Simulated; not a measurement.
# What DFT gives for CuAgO$_{2}$

```xyz
16
Lattice="4.0160 0.0000 5.8326 0.0000 2.8336 0.0000 7.8301 0.0000 -5.8326" Properties=species:S:1:pos:R:3 pbc="T T T"
O     8.9095    1.4281   -3.7556
O     7.0025    1.4281    2.0770
O     3.8901    0.0113    0.8393
O     9.8131    0.0113    0.8393
O     4.8436    1.4055   -2.0770
O     2.9365    1.4055    3.7556
O     2.0330    2.8223   -0.8393
O     7.9560    2.8223   -0.8393
Cu    3.9150    0.0000   -2.9163
Cu    2.0080    0.0000    2.9163
Cu    2.9615    1.4168    0.0000
Cu    8.8846    1.4168    0.0000
Ag    0.0000    0.0000    0.0000
Ag    5.9230    0.0000    0.0000
Ag    6.8766    1.4168   -2.9163
Ag    4.9695    1.4168    2.9163
```

Method: PBE, collinear spin; PAW, plane waves to 420 eV, 3×6×2 Γ-centred mesh, fermi-dirac occupations (width 0.0682 eV), atoms fixed.

The state carries no moments; the state need not be the lowest.

Question: Is it stable against the elements?

Answer: -0.33 eV an atom against the elements' usual phases (free molecules for gases, crystals otherwise, with no correction for O₂ or N₂), so it is bound against them; other compounds may still compete. Relaxing would lower it.

Question: Which atom feels the largest force, and which way?

Answer: The largest is on O3 (and as large on other atoms): 0.29 eV/Å, components (0.08, -0.11, -0.26). It makes 91° with the line to a nearest neighbour, Cu11 at 1.88 Å.

Question: Describe some of the short contacts.

Answer: O–Cu at 1.88 Å: least valence density 0.78 e/Å³ and ELF 0.27 there. O–Ag at 2.20 Å: least valence density 0.49 e/Å³ and ELF 0.16 there. These are pseudo-fields; inside the PAW spheres they differ from the all-electron ones.

Question: What happens at the Fermi level?

Answer: It is a metal, with about 3.2 states/eV a cell as the mean within 0.25 eV of the Fermi level, mostly O p (51 %), Cu d (28 %) and Ag d (16 %).

Question: Is the cell too large or too small?

Answer: The pressure is -0.3 GPa (compression positive), so with the atoms held at these fractions the cell is close to zero pressure. The principal stresses -1.8, -0.1, 0.9 GPa differ, so its shape would change too.

Question: How is the charge shared?

Answer: Bader charges in e: Cu +1.16, Ag +0.67, O -0.91. In the mean Cu gives up most and O takes most.

Origin: a database entry at a rescaled volume. Caveats: the input typed no starting moments; the k mesh is coarse if the cell is a metal.

Timing: the run behind this (16 atoms in its input) took 82 s of wall time on 2 threads (processor not recorded). The program was a development build.
